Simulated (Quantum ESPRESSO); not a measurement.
CdI2:

```
CELL_PARAMETERS angstrom
4.24400 0.00000 0.00000
-2.12200 3.67541 0.00000
0.00000 0.00000 6.85900
ATOMIC_POSITIONS crystal
I 0.66667 0.33333 0.75080
I 0.33333 0.66667 0.24920
Cd 0.00000 0.00000 0.00000
```

Base run:

```yaml
Program: Quantum ESPRESSO 7.5
Functional: PBEsol
Potentials_or_basis: GBRV 1.5 PBEsol
Cutoff: 612 eV
Density_cutoff: 4898 eV
k_mesh: 7 × 7 × 4
Occupations: fermi-dirac, width 0.05 eV
Spin: no spin polarisation
```

Its results: band gap on the k mesh 2.33 eV, indirect (least direct gap 2.50 eV); pressure -0.3 GPa; largest force 0.071 eV/Å.

The run is repeated on the same cell with these changes: functional from PBEsol to LDA; potentials or basis from GBRV 1.5 PBEsol to GBRV 1.5 LDA. What comes out?

Band gap on the k mesh 2.19 eV, indirect (least direct gap 2.34 eV); pressure -1.7 GPa; largest force 0.197 eV/Å.

Caveats: spin-orbit coupling is left out, which moves the levels of the heavy elements; an odd mesh through Γ misses points on the zone boundary, where band edges often lie (some runs); this functional lacks dispersion, which binds the layers, so the pressure and a relaxed spacing across them are unreliable (some runs); some levels on the path didn't converge (some runs).

Wall time of the runs with 3 atoms in the input: PBEsol single point, 24 s; LDA band structure, 50 s. They ran on 2 MPI ranks of Intel Xeon 6975P-C (Granite Rapids). This isn't a like-for-like benchmark. The hosts were shared, so the times are rough.
